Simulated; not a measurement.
Two runs on ThTe

The cell is COD entry 9008792, as deposited and not checked against the literature; nothing was relaxed.

First run: DFT, PBEsol, PAW with the program's default frozen-core files, scalar-relativistic.

```yaml
crystal:
  lattice:
    - [3.827, 0.0, 0.0]
    - [0.0, 3.827, 0.0]
    - [0.0, 0.0, 3.827]
  atoms:
    - { symbol: Th, position: [0.0, 0.0, 0.0] }
    - { symbol: Te, position: [0.5, 0.5, 0.5] }
kpoints:
  mp_grid: { grid: [9, 9, 9] }
  band_path:
    path:
      - [0.0, 0.0, 0.0]
      - [0.0, 0.5, 0.0]
      - [0.5, 0.5, 0.0]
      - [0.0, 0.0, 0.0]
      - [0.5, 0.5, 0.5]
      - [0.0, 0.5, 0.0]
      - [0.5, 0.5, 0.5]
      - [0.5, 0.5, 0.0]
    npoints: 5
scf:
  occupations: { method: fermi_dirac, width: 0.05 }
hamiltonian:
  xc: pbesol
  pseudopotentials: { kind: paw }
output:
  forces: true
  stress: true
  eigenvalues: true
  efg: { contact_densities: true }
```

Result: converged; pressure -1.88 GPa; no gap on the k mesh; 6 SCF iterations.

Spin–orbit coupling is left out, though it moves levels of the heavy atoms by tenths of an eV or more.

A second run of a changed input logged this at its end:

```
Error: inconsistent input (basis.ecutwfc, kpoints): the smallest per-k basis holds n_pw = 0 plane waves (k-point 1, counted from 0 among those solved) but the deck needs at least 15 band(s) per channel, and no run solves more bands than the smallest per-k basis has plane waves; raise basis.ecutwfc until the smallest per-k basis, which caps the automatic band count, holds at least 15 plane waves
```

Problem. What was wrong with the input?

Solution. A cutoff in the wrong unit, by this change (others could give a like log):
```diff
@@ -22,4 +22,5 @@
 scf:
   occupations: { method: fermi_dirac, width: 0.05 }
+  max_iter: 60
 hamiltonian:
   xc: pbesol
@@ -30,3 +31,5 @@
   eigenvalues: true
   efg: { contact_densities: true }
+basis:
+  ecutwfc: "30 meV"
```
